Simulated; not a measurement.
The system is MnSe.

```
CELL_PARAMETERS angstrom
0.00000 2.73429 2.73429
2.73429 0.00000 2.73429
2.73429 2.73429 0.00000
ATOMIC_POSITIONS crystal
Se 0.50000 0.50000 0.50000
Mn 0.00000 0.00000 0.00000
```

The cell is a database's computed one.

| Item | Value |
| --- | --- |
| Program | unnamed code |
| Task | relaxation of cell and atoms |
| Functional | revPBE |
| Dispersion | D4 |
| Potentials or basis | all-electron LAPW, scalar-relativistic |
| Basis error allowed | 0.001 eV/atom |
| k mesh | 8 × 8 × 8 |
| Occupations | fermi-dirac, width 0.05 eV |
| Spin | collinear spin, ferromagnetic start |
| Starting moments | [0.0, 4.0] μB |

At the start: volume 20.44 Å³/atom.

Question: How do energy, volume and symmetry change on relaxing?

Answer: Over 5 steps the energy falls by 39.4 meV/atom and the volume is 18.49 Å³/atom (-9.6 %); space group Fm-3m (No. 225, to 0.05 Å); moment 4.61 μB per cell.

The path:
```
step  energy change (eV)  largest force (eV/Å)  volume (Å³)
   1              0.0000                0.0000        40.89
   2             -0.0770                0.0000        36.42
   3             -0.0787                0.0000        37.02
   4             -0.0787                0.0000        36.98
   5             -0.0787                0.0000        36.98
```

Final structure:
```
Se Mn
1.0
     0.00000    2.64419    2.64419
     2.64419    0.00000    2.64419
     2.64419    2.64419    0.00000
Se Mn
1 1
Direct
  0.50000 0.50000 0.50000
  0.00000 0.00000 0.00000
```

Caveat: a cell with one magnetic atom can't hold antiferromagnetic order, which such compounds often take.

A run of the revPBE+D4 cell relaxation behind this (2 atoms in its input) took 37 s (wall time) on 2 threads of Arm Neoverse V1, with a peak memory of 0.41 GiB. Command: `dft run input.yaml --threads 2 --pin off --max-ram 6144MiB --backend cpu --events-out ev --progress --plain --runs-dir out`. The host was shared with other jobs. The program was a development build.
